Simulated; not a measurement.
The system is MgSi.

```
CELL_PARAMETERS angstrom
2.90839 0.00000 0.00000
0.00000 2.90839 0.00000
0.00000 0.00000 4.10343
ATOMIC_POSITIONS crystal
Si 0.50000 0.50000 0.50000
Mg 0.00000 0.00000 0.00000
```

The cell comes from a database or a generator and needn't be the stable form of this composition.

* Program: an electronic-structure code
* Task: relaxation of cell and atoms
* Functional: PBE
* Potentials or basis: built-in PAW
* Cutoff: 420 eV (not typed: the program's choice for these potentials)
* k mesh: 9 × 9 × 7
* Occupations: fermi-dirac, width 0.05 eV
* Spin: no spin polarisation

At the start: volume 17.35 Å³/atom.

Problem. How do energy, volume and symmetry change on relaxing?

Solution. It ends after 6 steps and the volume is 17.58 Å³/atom (+1.3 %); space group P4/mmm (No. 123, to 0.05 Å).

Step by step:
| step | energy change (eV) | largest force (eV/Å) | volume (Å³) |
| --- | --- | --- | --- |
| 1 | 0.0000 | 0.0000 | 34.71 |
| 2 | -0.0327 | 0.0000 | 34.69 |
| 3 | -0.0339 | 0.0000 | 35.17 |
| 4 | -0.0339 | 0.0000 | 35.16 |
| 5 | -0.0339 | 0.0000 | 35.15 |
| 6 | -0.0340 | 0.0000 | 35.15 |

Final structure:
```cif
data_structure
_symmetry_space_group_name_H-M 'P 1'
_symmetry_Int_Tables_number 1
_cell_length_a 2.9964
_cell_length_b 2.9964
_cell_length_c 3.9150
_cell_angle_alpha 90.000
_cell_angle_beta 90.000
_cell_angle_gamma 90.000
_cell_volume 35.15
loop_
_atom_site_label
_atom_site_type_symbol
_atom_site_fract_x
_atom_site_fract_y
_atom_site_fract_z
_atom_site_occupancy
Si1 Si 0.50000 0.50000 0.50000 1
Mg1 Mg 0.00000 0.00000 0.00000 1
```

Caveat: the plane-wave basis is chosen anew once the cell has moved, so the energies of steps on either side of that aren't comparable.

A run of the PBE cell relaxation behind this (2 atoms in its input) took 5.4 s (wall time) on 2 threads of Intel Xeon Platinum 8488C (Sapphire Rapids), with a peak memory of 0.37 GiB. Command: `dft run input.yaml --threads 2 --pin off --max-ram 5632MiB --backend cpu --events-out ev --progress --plain --runs-dir out`. The host was shared, and the program was a development build.
